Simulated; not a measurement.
Method: DFT PBE, scalar-relativistic, plane waves, PAW. All cells share a 420 eV cutoff and Γ-centred k meshes spaced at most about 0.3 Å⁻¹ (about 0.25 or finer for metals, 2π included). No spin polarisation.

These are static total energies at zero pressure.

Question: Order these relaxed structures of SnO2 by energy, lowest first, with the energy over the lowest of them.
A.

```
CELL_PARAMETERS angstrom
1.61673 0.93342 4.94089
-1.61673 0.93342 4.94089
0.00000 -1.86684 4.94089
ATOMIC_POSITIONS crystal
Sn 0.00000 0.00000 0.00000
O 0.26538 0.26538 0.26538
O 0.73462 0.73462 0.73462
```

B.

```
CELL_PARAMETERS angstrom
-5.06910 5.06910 5.06910
5.06910 -5.06910 5.06910
5.06910 5.06910 -5.06910
ATOMIC_POSITIONS crystal
Sn 0.75000 0.25000 0.50000
Sn 0.25000 0.75000 0.50000
Sn 0.50000 0.25000 0.75000
Sn 0.75000 0.50000 0.25000
Sn 0.50000 0.75000 0.25000
Sn 0.25000 0.50000 0.75000
O 0.71738 0.28256 0.71738
O 0.71744 0.43482 0.43482
O 0.56518 0.00000 0.28262
O 0.00000 0.28262 0.56518
O 0.28262 0.00000 0.56518
O 0.00000 0.56518 0.28262
O 0.43482 0.71744 0.43482
O 0.28256 0.71738 0.71738
O 0.56518 0.28262 0.00000
O 0.43482 0.43482 0.71744
O 0.71738 0.71738 0.28256
O 0.28262 0.56518 0.00000
```

C.

```
CELL_PARAMETERS angstrom
0.00000 2.57161 2.57161
2.57161 0.00000 2.57161
2.57161 2.57161 0.00000
ATOMIC_POSITIONS crystal
Sn 0.50000 0.50000 0.50000
O 0.75000 0.75000 0.75000
O 0.25000 0.25000 0.25000
```

Answer: A (0 meV/atom), C (104 meV/atom), B (194 meV/atom). Forms: A cadmium chloride type, R-3m; C fluorite type, Fm-3m; B I-43m. Counting O atoms around Sn (those within 1.25 times the shortest such distance or 1.15 times the sum of covalent radii): A has Sn 6; C has Sn 8; B has Sn 4. Origin: A and C, each invented, matching a Materials Project cell; B, invented. The lowest form computed isn't among them: it has the rutile type, space group P4_2/mnm (No. 136), 12.6 Å³/atom, is reached from a measured cell (COD) and lies 149 meV/atom below the best shown.

Weakly bound directions are ill-defined at this level, which has no dispersion term (R-3m), and this can change margins and order among such cells. Cells relaxed within their symmetry can be saddle points. Some types were kept out of the candidates beforehand, so the set may lack a known form.
